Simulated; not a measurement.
Input for the program (plane-wave DFT, PAW):

```yaml
crystal:
  lattice:
    - [3.3790994137, 0.0, 0.0]
    - [0.0, 3.3790994137, 0.0]
    - [0.0, 0.0, 3.3790994137]
  atoms:
    - { symbol: Sc, position: [0.5, 0.5, 0.5] }
    - { symbol: Al, position: [0.0, 0.0, 0.0] }
basis:
  ecutwfc: 420
kpoints:
  mp_grid: { grid: [12, 12, 12] }
hamiltonian:
  xc: pbe
  dispersion: d3bj
scf:
  occupations: { method: gaussian, width: 0.1 }
output:
  forces: true
  stress: true
  eigenvalues: true
relax:
  adjacent_minimum: "off"
  f_tol: 0.005
  max_steps: 50
  cell: { stress_tol: 0.05 }
```

Run as
```bash
dft run input.yaml --threads 1 --pin off --max-ram 2560MiB --backend cpu --events-out ev --progress --plain --runs-dir out
```

Method: DFT PBE+D3(BJ), scalar-relativistic, plane waves, PAW.

Abridged output:

```
Pseudopotentials: kind: paw
Pseudopotential: Sc, paw, valence charge 11, recommended cutoff 420 eV (normal)
Pseudopotential: Al, paw, valence charge 3, recommended cutoff 420 eV (normal)
Functional definition: PBE
Crystal: 2 atoms, lattice volume = 38.584 Å³
Basis set: ecut = 420 eV, 739 PW (Γ), exchange–correlation on 48×48×48 points (8 copies of the dense FFT grid, shifted against one another)
Bands: 11, of which v1, the nominal top of the filled ones, is band 7 counted from 1 (6 counted from 0)
Symmetry: 48 space group operations
Space group: Pm-3m (ITA 221), of the structure as read, at distance tolerance 3.4e-5 Å
k-points: 84 of 1728
Initial density: superposition of atomic densities (neutral atoms: chi_scale 0, normalization atom), corrected by the library's trained network
Initial wavefunctions: pseudopotential atomic-orbital guess
Functional: x = pbe(κ = 0.804, μ = 0.21951497), c = pbe(β = 0.06672455)
SCF iter   1: F=—  HF=-2674.983014 eV  |F-HF|=—  |Δ(HF+E_count)|=         —  Δρ=1.88e-3  dr2=2.80e-3  ethr=1.77e-3  ⟨swp⟩=5.0  Hψ=4894  notcnv=0
SCF iter   2: F=—  HF=-2674.982107 eV  |F-HF|=—  |Δ(HF+E_count)|=   9.07e-4  Δρ=8.66e-4  dr2=5.70e-4  ethr=2.00e-5  ⟨swp⟩=1.0  Hψ=1597  notcnv=0
SCF iter   3: F=—  HF=-2674.981929 eV  |F-HF|=—  |Δ(HF+E_count)|=   1.78e-4  Δρ=1.47e-4  dr2=7.16e-6  ethr=4.07e-6  ⟨swp⟩=2.0  Hψ=1172  notcnv=0
SCF iter   4: F=—  HF=-2674.981950 eV  |F-HF|=—  |Δ(HF+E_count)|=   2.10e-5  Δρ=4.13e-5  dr2=5.63e-7  ethr=5.11e-8  ⟨swp⟩=2.0  Hψ=1174  notcnv=0
SCF iter   5: F=-2674.981951 eV  HF=-2674.981951 eV  |F-HF|=8.64e-10  |Δ(HF+E_count)|=   4.48e-8  Δρ=2.80e-6  dr2=1.33e-9  ethr=4.02e-9  ⟨swp⟩=2.1  Hψ=1141  notcnv=0
SCF iter   6: F=-2674.981951 eV  HF=-2674.981951 eV  |F-HF|=8.64e-12  |Δ(HF+E_count)|=   1.16e-9  Δρ=2.85e-7  dr2=1.89e-11  ethr=9.51e-12  ⟨swp⟩=1.4  Hψ=2725  notcnv=0
SCF 1 converged in 6 iterations: F = -2674.981951 eV  dr2 = 1.89e-11
relax step   1: F+E_penalty+E_count = -2674.98195052 eV  Δ(F+E_penalty+E_count) = +0.000e0 eV  max|allowed force component| = 2.531e-29 eV/Å  Δτ_max = 0.0000 Å  P = -3.307 GPa  Ω = 38.584 Å³  (6 SCF iters, dr2 threshold 1.00e-7 eV, accepted)
Crystal: 2 atoms, lattice volume = 35.883 Å³
Initial density: handed on by an earlier stage of this run
Initial wavefunctions: those handed on with the density
SCF iter   1: F=—  HF=-2674.992975 eV  |F-HF|=—  |Δ(HF+E_count)|=         —  Δρ=1.67e-3  dr2=1.11e-3  ethr=7.83e-6  ⟨swp⟩=1.0  Hψ=6393  notcnv=0
SCF iter   2: F=—  HF=-2674.992456 eV  |F-HF|=—  |Δ(HF+E_count)|=   5.18e-4  Δρ=8.10e-4  dr2=2.26e-4  ethr=7.83e-6  ⟨swp⟩=1.9  Hψ=1056  notcnv=0
SCF iter   3: F=—  HF=-2674.992367 eV  |F-HF|=—  |Δ(HF+E_count)|=   8.95e-5  Δρ=5.86e-4  dr2=1.82e-4  ethr=1.61e-6  ⟨swp⟩=2.4  Hψ=1420  notcnv=0
SCF iter   4: F=—  HF=-2674.992346 eV  |F-HF|=—  |Δ(HF+E_count)|=   2.05e-5  Δρ=3.63e-5  dr2=5.09e-7  ethr=1.30e-6  ⟨swp⟩=2.3  Hψ=1299  notcnv=0
SCF iter   5: F=-2674.992346 eV  HF=-2674.992346 eV  |F-HF|=5.05e-9  |Δ(HF+E_count)|=   2.18e-8  Δρ=4.43e-6  dr2=8.54e-9  ethr=1.43e-9  ⟨swp⟩=4.9  Hψ=3916  notcnv=0
SCF 2 converged in 5 iterations: F = -2674.992346 eV  dr2 = 8.54e-9
relax step   2: F+E_penalty+E_count = -2674.99234613 eV  Δ(F+E_penalty+E_count) = -1.040e-2 eV  max|allowed force component| = 3.346e-29 eV/Å  Δτ_max = 0.0000 Å  P = +2.563 GPa  Ω = 35.883 Å³  energy of the carried Pulay correction = +7.837e-4 eV  (5 SCF iters, dr2 threshold 2.00e-7 eV, accepted)
Crystal: 2 atoms, lattice volume = 37.014 Å³
SCF iter   1: F=—  HF=-2675.000230 eV  |F-HF|=—  |Δ(HF+E_count)|=         —  Δρ=6.98e-4  dr2=1.90e-4  ethr=1.18e-6  ⟨swp⟩=2.0  Hψ=6638  notcnv=0
SCF iter   2: F=—  HF=-2675.000171 eV  |F-HF|=—  |Δ(HF+E_count)|=   5.98e-5  Δρ=3.39e-4  dr2=4.04e-5  ethr=1.18e-6  ⟨swp⟩=1.3  Hψ=991  notcnv=0
SCF iter   3: F=—  HF=-2675.000154 eV  |F-HF|=—  |Δ(HF+E_count)|=   1.63e-5  Δρ=2.34e-4  dr2=3.11e-5  ethr=2.89e-7  ⟨swp⟩=2.9  Hψ=1489  notcnv=0
SCF iter   4: F=-2675.000145 eV  HF=-2675.000145 eV  |F-HF|=1.77e-9  |Δ(HF+E_count)|=   9.21e-6  Δρ=1.40e-5  dr2=6.52e-8  ethr=1.43e-9  ⟨swp⟩=3.5  Hψ=4048  notcnv=0
SCF 3 converged in 4 iterations: F = -2675.000145 eV  dr2 = 6.52e-8
relax step   3: F+E_penalty+E_count = -2675.00014504 eV  Δ(F+E_penalty+E_count) = -7.799e-3 eV  max|allowed force component| = 9.433e-30 eV/Å  Δτ_max = 0.0000 Å  P = -0.188 GPa  Ω = 37.014 Å³  energy of the carried Pulay correction = +4.486e-4 eV  (4 SCF iters, dr2 threshold 2.00e-7 eV, accepted)
Crystal: 2 atoms, lattice volume = 36.934 Å³
SCF iter   1: F=—  HF=-2675.000187 eV  |F-HF|=—  |Δ(HF+E_count)|=         —  Δρ=4.78e-5  dr2=1.07e-6  ethr=6.40e-9  ⟨swp⟩=2.0  Hψ=6197  notcnv=0
SCF iter   2: F=—  HF=-2675.000217 eV  |F-HF|=—  |Δ(HF+E_count)|=   3.06e-5  Δρ=2.31e-5  dr2=2.15e-7  ethr=6.40e-9  ⟨swp⟩=2.0  Hψ=1141  notcnv=0
SCF iter   3: F=—  HF=-2675.000217 eV  |F-HF|=—  |Δ(HF+E_count)|=   1.16e-7  Δρ=1.63e-5  dr2=1.50e-7  ethr=6.33e-10  ⟨swp⟩=4.8  Hψ=3865  notcnv=0
SCF iter   4: F=-2675.000217 eV  HF=-2675.000217 eV  |F-HF|=1.24e-10  |Δ(HF+E_count)|=   4.53e-8  Δρ=1.04e-6  dr2=3.74e-10  ethr=6.33e-10  ⟨swp⟩=2.0  Hψ=3123  notcnv=0
SCF 4 converged in 4 iterations: F = -2675.000217 eV  dr2 = 3.74e-10
relax step   4: F+E_penalty+E_count = -2675.00021725 eV  Δ(F+E_penalty+E_count) = -7.221e-5 eV  max|allowed force component| = 2.601e-30 eV/Å  Δτ_max = 0.0000 Å  P = -0.008 GPa  Ω = 36.934 Å³  energy of the carried Pulay correction = +4.719e-4 eV  (4 SCF iters, dr2 threshold 8.86e-8 eV, accepted)
Initial wavefunctions: pseudopotential atomic-orbital guess (no wavefunctions were taken with the density)
SCF iter   1: F=—  HF=-2674.999782 eV  |F-HF|=—  |Δ(HF+E_count)|=         —  Δρ=5.73e-5  dr2=1.54e-7  ethr=2.81e-9  ⟨swp⟩=3.0  Hψ=7834  notcnv=0
SCF iter   2: F=—  HF=-2674.999814 eV  |F-HF|=—  |Δ(HF+E_count)|=   3.18e-5  Δρ=2.88e-5  dr2=5.54e-8  ethr=1.10e-9  ⟨swp⟩=2.0  Hψ=1438  notcnv=0
SCF iter   3: F=—  HF=-2674.999814 eV  |F-HF|=—  |Δ(HF+E_count)|=   1.06e-7  Δρ=1.00e-5  dr2=2.89e-8  ethr=3.96e-10  ⟨swp⟩=2.2  Hψ=1255  notcnv=0
SCF iter   4: F=—  HF=-2674.999814 eV  |F-HF|=—  |Δ(HF+E_count)|=  2.93e-10  Δρ=1.14e-6  dr2=1.72e-10  ethr=2.06e-10  ⟨swp⟩=3.0  Hψ=1545  notcnv=0
SCF iter   5: F=-2674.999814 eV  HF=-2674.999814 eV  |F-HF|=8.64e-12  |Δ(HF+E_count)|=  1.61e-10  Δρ=2.00e-7  dr2=1.60e-11  ethr=1.00e-12  ⟨swp⟩=4.9  Hψ=3196  notcnv=0
SCF 5 converged in 5 iterations: F = -2674.999814 eV  dr2 = 1.60e-11
SCF converged after 5 iterations
Free energy (F): -2674.999814 eV
Harris-Foulkes:  -2674.999814 eV  (|F-HF|=8.64e-12)
Internal energy: -2674.996499 eV  (E = F + TS)
E sigma→0 (E₀):  -2674.998156 eV
Entropy (-TS):   -0.003315 eV (-1.658 meV/atom)
Fermi energy:    10.032822 eV
--- Per-component energies (eV) ---
  E_band       = -144.957875
  E_kinetic    = 286.068997
  E_local      = -902.703826  (includes V_loc(G=0)·N_el)
  E_nonlocal   = 93.910518
  E_hartree    = 328.807891
  E_xc         = -145.054208
  E_vxc        = -159.441625  (∫ρ·V_xc dr)
  E_paw        = -1423.361891  (= ΣΔE_a)
  E_vpaw       = -120.407849  (= ΣTr[D̂ρ^β])
  E_aug_tail   = 0.000008  (compensation charges beyond the density's cutoff)
  E_ewald      = -911.858270
  E_disp       = -0.805718  (pairwise vdW)
  E_smearing   = -0.003315  (= −TS)
--- Forces (eV/Å), atoms counted from 1 ---
  atom   1  Sc     0.00000000     0.00000000     0.00000000
  atom   2  Al     0.00000000     0.00000000     0.00000000
--- Stress (GPa, compression-positive) ---
       -0.021538       0.000000       0.000000
        0.000000      -0.021538       0.000000
        0.000000       0.000000      -0.021538
  P = ⅓ Tr σ = -0.0215 GPa (-0.215 kbar)
--- Band table (eV; the first three rows and the last of 84) ---
  k-point 0: bands = ["-39.3072", "-17.8889", "-17.8889", "-17.8889", "1.4424", "9.3185", "9.3185", "12.8596", "12.8596", "12.8596", "13.9203"]
  k-point 1: bands = ["-39.3061", "-17.9028", "-17.8877", "-17.8877", "1.5446", "9.2209", "9.3713", "12.5228", "12.5228", "12.8752", "13.6362"]
  k-point 2: bands = ["-39.3029", "-17.9406", "-17.8843", "-17.8843", "1.8468", "8.8412", "9.5227", "11.9919", "11.9919", "12.9183", "13.2237"]
  k-point 83: bands = ["-39.2572", "-18.0351", "-18.0351", "-18.0351", "7.4052", "7.4052", "7.4052", "9.7329", "13.0547", "13.0547", "13.0547"]
--- Relaxed structure (4 steps of the walk, 4 accepted, 1 SCFs on fresh bases) ---
  F+E_penalty+E_count = -2674.99981398 eV   max|allowed force component| = 9.475e-30 eV/Å   (the final SCF, on the basis selected at the relaxed cell)
  cell:  # Å, volume = 36.9343 Å³
    - [3.33024961, 0.0, 0.0]
    - [0.0, 3.33024961, 0.0]
    - [0.0, 0.0, 3.33024961]
  atoms:
    - { symbol: Sc, position: [0.5, 0.5, 0.5] }
    - { symbol: Al, position: [0.0, 0.0, 0.0] }
```

The relaxation met its thresholds.

It took 7.5 s on 1 thread of Intel(R) Xeon(R) Platinum 8488C (Sapphire Rapids), on a shared host, peak memory 0.41 GiB.